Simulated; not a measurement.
CaSi: distorted cells

These are results of DFT PBE, scalar-relativistic, plane waves, PAW, not measurements.

Settings: cutoff 420 eV, Γ-centred mesh 10×10×12 on the computed 4-atom cell, Gaussian smearing of 0.10 eV; no spin polarisation.

Reference cell:

```
Ca Si
1.0
     2.29500   -5.39750    0.00000
     2.29500    5.39750    0.00000
     0.00000    0.00000    3.91000
Ca Si
2 2
Direct
  0.64000 0.36000 0.25000
  0.36000 0.64000 0.75000
  0.93000 0.07000 0.25000
  0.07000 0.93000 0.75000
```

Each variant moves atoms of this cell by the vectors given, if any (Å), and then applies a symmetric strain (tensor components, Cartesian axes). The reference cell isn't relaxed at this level. Energies are per atom at zero smearing, counted from the lowest variant. Pressure is positive in compression.

1. strain (xx yy zz yz xz xy, %) 2.57 -1.16 1.11 -0.44 0.00 0.00; moves: Ca1 (0.000, -0.028, -0.009); Ca2 (0.000, 0.028, 0.009); Si3 (0.000, 0.083, 0.111); Si4 (0.000, -0.083, -0.111)
2. strain (xx yy zz yz xz xy, %) -0.41 1.13 1.40 0.00 0.00 4.00; moves: Ca1 (0.070, -0.141, 0.000); Ca2 (-0.070, 0.141, 0.000); Si3 (-0.258, 0.184, 0.000); Si4 (0.258, -0.184, 0.000)
3. strain (xx yy zz yz xz xy, %) -0.02 -5.08 3.36 6.00 0.00 0.00; moves: Ca1 (0.000, -0.026, -0.052); Ca2 (0.000, 0.026, 0.052); Si3 (0.000, 0.056, 0.025); Si4 (0.000, -0.056, -0.025)

```csv
variant,ΔE (meV/atom),P (GPa),largest force (eV/Å),gap on mesh (eV),space group
1,?,?,?,?,?
2,162.2,-1.19,2.36,0,P2_1/m
3,43.0,1.04,0.84,0,C2/m
```

**Question.** Give the withheld rows.

**Answer.**
| variant | ΔE (meV/atom) | P (GPa) | largest force (eV/Å) | gap on mesh (eV) | space group |
| --- | --- | --- | --- | --- | --- |
| 1 | 0.0 | -2.01 | 1.17 | 0 | C2/m |

Cost: 3 timed runs behind this (PBE single point; inputs of 4 atoms) needed 75 to 89 s of wall time each, on one thread (processor not recorded). The program was a development build.
